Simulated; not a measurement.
## PbO (Litharge): band structure with PBE

The system is PbO (Litharge).

```xyz
4
Lattice="3.9900 0.0000 0.0000 0.0000 3.9900 0.0000 0.0000 0.0000 5.0100" Properties=species:S:1:pos:R:3 pbc="T T T"
Pb    1.9950    0.0000    3.8076
Pb    0.0000    1.9950    1.2024
O     1.9950    1.9950    0.0000
O     0.0000    0.0000    0.0000
```

| Item | Value |
| --- | --- |
| Program | unnamed code |
| Task | band structure |
| Functional | PBE |
| Potentials or basis | built-in PAW |
| Cutoff | 420 eV (not typed: the program's choice for these potentials) |
| k mesh | 7 × 7 × 6 |
| Occupations | fermi-dirac, width 0.05 eV |
| Spin | no spin polarisation |
| Path | [["G", "X", "M", "G", "Z", "R", "A", "Z"], ["X", "R"], ["M", "A"]] |
| Points for each segment of the path | 14 |

```yaml
Pressure: 3.0 GPa
Largest_force: 0.010 eV/Å
Band_gap_on_the_k_mesh: 1.41 eV, indirect (least direct gap 2.39 eV)
Band_gap_along_the_path: 1.14 eV, indirect (least direct gap 2.11 eV)
```

Forces in eV/Å, atoms in the order of the input:
```
Pb   0.000  0.000  0.010
Pb   0.000  0.000 -0.010
O    0.000  0.000  0.000
O    0.000  0.000  0.000
```

Stress tensor (GPa, compression positive):
```
3.36 0.00 0.00
0.00 3.36 0.00
0.00 0.00 2.21
```

Levels at the corners of the path, in eV from the valence-band top:
```
point  band 17  band 18  band 19  band 20  band 21  band 22  band 23  band 24
    Γ    -1.66    -1.57    -1.57    -0.01     2.42     5.54     5.54     5.61
    X    -2.91    -2.91    -1.65    -1.65     3.39     3.39     6.61     6.61
    M    -1.67    -1.67    -0.97    -0.97     1.14     1.14     5.26     5.26
    Γ    -1.66    -1.57    -1.57    -0.01     2.42     5.54     5.54     5.61
    Z    -1.70    -1.60    -1.60    -0.94     2.06     3.94     3.94     4.23
    R    -2.87    -2.87    -0.98    -0.98     3.08     3.08     6.24     6.24
    A    -2.26    -2.26    -0.97    -0.97     3.40     3.40     4.76     4.76
    Z    -1.70    -1.60    -1.60    -0.94     2.06     3.94     3.94     4.23
    X    -2.91    -2.91    -1.65    -1.65     3.39     3.39     6.61     6.61
    R    -2.87    -2.87    -0.98    -0.98     3.08     3.08     6.24     6.24
    M    -1.67    -1.67    -0.97    -0.97     1.14     1.14     5.26     5.26
    A    -2.26    -2.26    -0.97    -0.97     3.40     3.40     4.76     4.76
```

Run time: 9 s on 2 threads of Arm Neoverse V2, with other jobs on the host, peak memory 0.39 GiB.

Caveat: the k mesh misses the band edges, so the gap on the mesh is wider than the one along the path; the pressure holds a Pulay correction of +0.3 GPa for the finite cutoff; spin-orbit coupling is left out, which as a rule narrows the gap of such compounds by several tenths of an eV.
